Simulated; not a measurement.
# InTe: response to a displaced atom

Aim: deform InTe (atom 1 (In) moved by (0.141, 0.141, 0.000) Å) and compute stress, forces and field gradients with LAPW, PAW and all-electron datasets made for the crystal.

Program: an electronic-structure code. Level of theory: DFT PBE, scalar-relativistic. These are calculated values, not measurements.

## (1) The structure to begin with

The structure is cubic, space group Pm-3m (No. 221). Conventional cell: a = 3.610 Å, b = 3.610 Å, c = 3.610 Å, α = 90.00°, β = 90.00°, γ = 90.00°. In (site symmetry m-3m) has 8 Te at 3.13 Å as nearest neighbours. Te (site symmetry m-3m) is surrounded by 8 In at 3.13 Å.

Coordinates:

```xyz
2
Lattice="3.6100 0.0000 0.0000 0.0000 3.6100 0.0000 0.0000 0.0000 3.6100" Properties=species:S:1:pos:R:3 pbc="T T T"
In    0.0000    0.0000    0.0000
Te    1.8050    1.8050    1.8050
```

Atoms are numbered in the order of the input: In1, Te2.

## (2) The deformed structure

Space group Pm-3m before, Amm2 after.

## (3) LAPW, all electrons

input.yaml reads:

```yaml
crystal:
  lattice:
    - [3.61, 0.0, 0.0]
    - [0.0, 3.61, 0.0]
    - [0.0, 0.0, 3.61]
  atoms:
    - { symbol: In, position: [0.0391747922, 0.0391747922, 0.0] }
    - { symbol: Te, position: [0.5, 0.5, 0.5] }
kpoints:
  mp_grid: { grid: [10, 10, 10] }
scf:
  occupations: { method: fermi_dirac, width: 0.05 }
hamiltonian:
  xc: pbe
  pseudopotentials: { kind: all_electron, lapw: { basis_error: 0.001 } }
output:
  forces: true
  stress: true
  eigenvalues: true
```

Standard output (excerpt; [...] marks lines left out):

```text
LAPW: plane waves up to 7.588 Å⁻¹, error target 1.0e-3 eV per atom; small_component_spin mean_spin; In in spheres of 1.498 Å, 21 of its electrons in bands, Dirac shells []; Te in spheres of 1.467 Å, 24 of its electrons in bands, Dirac shells []
[...]
Pseudopotentials: kind: all_electron
Pseudopotential: In, LAPW, valence charge 21, Koelling and Harmon's equation, gaussian nucleus
Pseudopotential: Te, LAPW, valence charge 24, Koelling and Harmon's equation, gaussian nucleus
Functional definition: PBE
[...]
Crystal: 2 atoms, lattice volume = 47.046 Å³
Basis set: ecut = 219.36091975228427 eV, 365 PW (Γ), exchange–correlation at level 2
Bands: 27, of which v1, the nominal top of the filled ones, is band 23 counted from 1 (22 counted from 0)
Symmetry: 4 space group operations
Space group: Amm2 (ITA 38), of the structure as read, at distance tolerance 3.6e-5 Å
k-points: 186 of 1000 (time reversal used)
[...]
SCF iter   1: F=—  HF=-344930.123477 eV  |F-HF|=—  |Δ(HF+E_count)|=         —  Δρ=1.32e-2  dr2=1.66e-1  ethr=3.69e-4  ⟨swp⟩=2.9  Hψ=32654  notcnv=0
[...]
SCF iter   9: F=-344930.050615 eV  HF=-344930.050615 eV  |F-HF|=3.20e-9  |Δ(HF+E_count)|=   1.07e-7  Δρ=7.99e-6  dr2=3.31e-8  ethr=7.26e-10  ⟨swp⟩=2.0  Hψ=14692  notcnv=0
[...]
SCF converged after 9 iterations
Free energy (F): -344930.050615 eV
[...]
E sigma→0 (E₀):  -344930.044949 eV
Entropy (-TS):   -0.011331 eV (-5.666 meV/atom)
Fermi energy:    16.409598 eV
[...]
--- Forces (eV/Å), atoms counted from 1 ---
  atom   1  In    -0.35991017    -0.35991017     0.00000000
  atom   2  Te     0.35991379     0.35991379     0.00000000
[...]
--- Stress (GPa, compression-positive) ---
       14.748470       0.858116       0.000000
        0.858116      14.748470       0.000000
        0.000000       0.000000      15.331139
  P = ⅓ Tr σ = 14.9427 GPa (149.427 kbar)
--- Band table (eV; the first three rows and the last of 186) ---
  k-point 0: bands = ["-143.1687", "-99.0917", "-93.2125", "-93.2122", "-93.2113", "-57.5810", "-57.5792", "-57.5783", "-20.5703", "-20.5690", "-20.5586", "-20.5556", "-20.5553", "1.6743", "1.6752", "1.8497", "1.8541", "1.8596", "2.7544", "13.9227", "14.6338", "14.6983", "14.7137", [...]
[...]
```

It took 82 s on 1 thread, shared host.

In short: pressure 14.94 GPa; no gap; largest force 0.509 eV/Å.

## (4) Frozen-core PAW

Changes to input.yaml since step 3:

```diff
@@ -14,3 +14,3 @@
   xc: pbe
-  pseudopotentials: { kind: all_electron, lapw: { basis_error: 0.001 } }
+  pseudopotentials: { kind: paw }
 output:
@@ -19 +19,2 @@
   eigenvalues: true
+  efg: { contact_densities: true }
```

Standard output (excerpt; [...] marks lines left out):

```text
In, Te: output.efg is read without spin–orbit coupling, which moves field gradients at and beside such atoms by some per cent and up to a factor of two; PAW files take it under magnetization.noncollinear and magnetization.spin_orbit
[...]
Pseudopotentials: kind: paw
Pseudopotential: In, paw, valence charge 13, recommended cutoff 420 eV (normal)
Pseudopotential: Te, paw, valence charge 16, recommended cutoff 420 eV (normal)
[... 1 set-up line as earlier in the session ...]
[...]
Crystal: 2 atoms, lattice volume = 47.046 Å³
Basis set: ecut = 420 eV, 925 PW (Γ), exchange–correlation on 50×50×50 points (8 copies of the dense FFT grid, shifted against one another)
Bands: 19, of which v1, the nominal top of the filled ones, is band 15 counted from 1 (14 counted from 0)
[... 2 set-up lines as earlier in the session ...]
[...]
  atom   1  In    -0.35997635    -0.35997635     0.00000000
  atom   2  Te     0.35997831     0.35997831     0.00000000
[...]
--- Stress (GPa, compression-positive) ---
       14.739887       0.858948       0.000000
        0.858948      14.739887       0.000000
        0.000000       0.000000      15.323099
  P = ⅓ Tr σ = 14.9343 GPa (149.343 kbar)
--- PAW observables at the nuclei: V_zz in 10²¹ V/m², potentials from the cell's mean, atoms counted from 1 ---
  atom   1  In V_zz =    +1.264626   η = 0.0698   by run symmetry: allowed
            electrostatic potential = -7943.309743 V   contact ρ = 1133075.494437 e/Å³
  atom   2  Te V_zz =    -0.276297   η = 0.0366   by run symmetry: allowed
            electrostatic potential = -8653.202791 V   contact ρ = 1468759.460393 e/Å³
--- Band table (eV; the first three rows and the last of 186) ---
  k-point 0: bands = ["-23.8394", "-23.8379", "-23.8276", "-23.8244", "-23.8242", "-1.5929", "-1.5919", "-1.4171", "-1.4129", "-1.4073", "-0.5195", "10.6489", "11.3601", "11.4246", "11.4401", "16.8286", "16.9146", "22.0055", "22.1010"]
[...]
```

Run time: 23 s. Hardware: 1 thread, shared host.

Result: pressure 14.93 GPa; no gap; largest force 0.509 eV/Å; Vzz In1 1.26 (η = 0.07), Te2 -0.28 (η = 0.04) (10²¹ V/m²).

## (5) All-electron PAW on datasets made for the crystal

Changes to input.yaml since step 4:

```diff
@@ -14,3 +14,3 @@
   xc: pbe
-  pseudopotentials: { kind: paw }
+  pseudopotentials: { kind: all_electron, datasets: crystal }
 output:
```

Standard output (excerpt; [...] marks lines left out):

```text
[...]
In, Te: output.efg is read without spin–orbit coupling, which moves field gradients at and beside such atoms by some per cent and up to a factor of two; PAW files take it under magnetization.noncollinear and magnetization.spin_orbit
[...]
[... 1 set-up line as earlier in the session ...]
Pseudopotential: In, paw, valence charge 13, recommended cutoff 260 eV (normal), Koelling and Harmon's equation, gaussian nucleus
Pseudopotential: Te, paw, valence charge 16, recommended cutoff 260 eV (normal), Koelling and Harmon's equation, gaussian nucleus
[... 1 set-up line as earlier in the session ...]
[...]
Crystal: 2 atoms, lattice volume = 47.046 Å³
Basis set: ecut = 260 eV, 461 PW (Γ), exchange–correlation on 40×40×40 points (8 copies of the dense FFT grid, shifted against one another)
Bands: 14, of which v1, the nominal top of the filled ones, is band 10 counted from 1 (9 counted from 0)
[... 1 set-up line as earlier in the session ...]
[...]
        0.000000       0.000000      15.328965
  P = ⅓ Tr σ = 14.9405 GPa (149.405 kbar)
  It holds what live shells' own plane waves past their cutoff add
--- PAW observables at the nuclei: V_zz in 10²¹ V/m², potentials from the cell's mean, atoms counted from 1 ---
  atom   1  In V_zz =    +1.263060   η = 0.0707   by run symmetry: allowed
            electrostatic potential = -7943.195455 V   contact ρ = 1133016.563482 e/Å³
  atom   2  Te V_zz =    -0.283349   η = 0.1131   by run symmetry: allowed
            electrostatic potential = -8653.144288 V   contact ρ = 1468600.715199 e/Å³
--- Band table (eV; the first three rows and the last of 186) ---
  k-point 0: bands = ["1.6746", "1.6754", "1.8498", "1.8543", "1.8597", "2.7544", "13.9226", "14.6338", "14.6983", "14.7137", "20.1009", "20.1868", "25.2816", "25.3771"]
[...]
  guard bands above this table: 0 of the run's 14 bands, where the rule asks 2: the bands that hold charge and the lowest empty level above them stay in the table. A level can be missing at the table's top as with no guard band: raise scf.n_extra_bands
```

Run time: 33 s. Hardware: 1 thread, shared host.

In short: pressure 14.94 GPa; largest force 0.509 eV/Å; Vzz In1 1.26 (η = 0.07), Te2 -0.28 (η = 0.11) (10²¹ V/m²).

## (6) Stress and forces compared

Stress (GPa, compression positive):

```csv
method,xx,yy,zz,yz,xz,xy
LAPW,14.75,14.75,15.33,0.00,0.00,0.86
PAW,14.74,14.74,15.32,0.00,0.00,0.86
crystal datasets,14.75,14.75,15.33,0.00,0.00,0.86
```

Forces (eV/Å):

```
atom  LAPW x  LAPW y  LAPW z   PAW x   PAW y  PAW z  crystal datasets x  crystal datasets y  crystal datasets z
 In1  -0.360  -0.360   0.000  -0.360  -0.360  0.000              -0.360              -0.360               0.000
 Te2   0.360   0.360   0.000   0.360   0.360  0.000               0.360               0.360               0.000
```

| method | pressure (GPa) | largest force (eV/Å) | Vzz In1 (10²¹ V/m²) | Vzz Te2 (10²¹ V/m²) | SCF cycles, all passes | time |
| --- | --- | --- | --- | --- | --- | --- |
| LAPW | 14.94 | 0.509 | – | – | 9 | 82 s |
| PAW | 14.93 | 0.509 | 1.26 | -0.28 | 7 | 23 s |
| crystal datasets | 14.94 | 0.509 | 1.26 | -0.28 | 8 | 33 s |

## (7) Results

| quantity | value |
| --- | --- |
| pressure | LAPW 14.94, PAW 14.93, crystal datasets 14.94 GPa |
| largest shear or deviatoric stress (LAPW) | 0.86 GPa |
| force on In1 along the move | -0.509 eV/Å |

The force on In1 points against the move, a stiffness of 2.54 eV/Å² with all periodic images moving together. No run of the undeformed cell stands beside it, so the pressure holds what the given cell had before the change. PAW: stress within 0.01 GPa of LAPW, forces within 1 meV/Å. Crystal datasets: stress within 0.01 GPa of LAPW, forces within 1 meV/Å. Spin-orbit coupling is left out, though the cell holds Te; in elements this heavy it can shift bands and gaps by tenths of an eV.
